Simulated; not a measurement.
Level of theory: DFT PBE, scalar-relativistic, plane waves, PAW. All cells share a 420 eV cutoff and Γ-centred k meshes spaced at most 0.3 Å⁻¹ (0.19 for metals, 2π included).

All energies are static (0 K, no zero-point motion). The comparison covers the computed candidates alone. For metals, differences of a few meV/atom aren't resolved. No run is spin-polarised.

4 distinct structures were compared, and only named types are asked about.

Problem. Which is lower for NaIn, the CuAu (L1_0) or the CuPt (L1_1) structure, and by how much?

Solution. The CuAu (L1_0) structure, by 38 meV/atom. It takes 27.3 Å³/atom against 28.2.

Problem. Which is lower for NaIn, the CuAu (L1_0) or the NaTl (B32) structure, and by how much?

Solution. The NaTl (B32) structure, by 55 meV/atom. It takes 26.0 Å³/atom against 27.3.

Problem. Which is lower for NaIn, the NaTl (B32) or the CuPt (L1_1) structure, and by how much?

Solution. The NaTl (B32) structure, by 93 meV/atom. It takes 26.0 Å³/atom against 28.2.

Time and hardware: 9 of the runs behind this (PBE cell relaxation) took 13 s to 2.8 min of wall time each (median 65 s), on 1 to 2 threads of various AMD EPYC, Arm Neoverse and Intel Xeon processors (where recorded). Some hosts were shared, so the times are rough. The program was a development build.
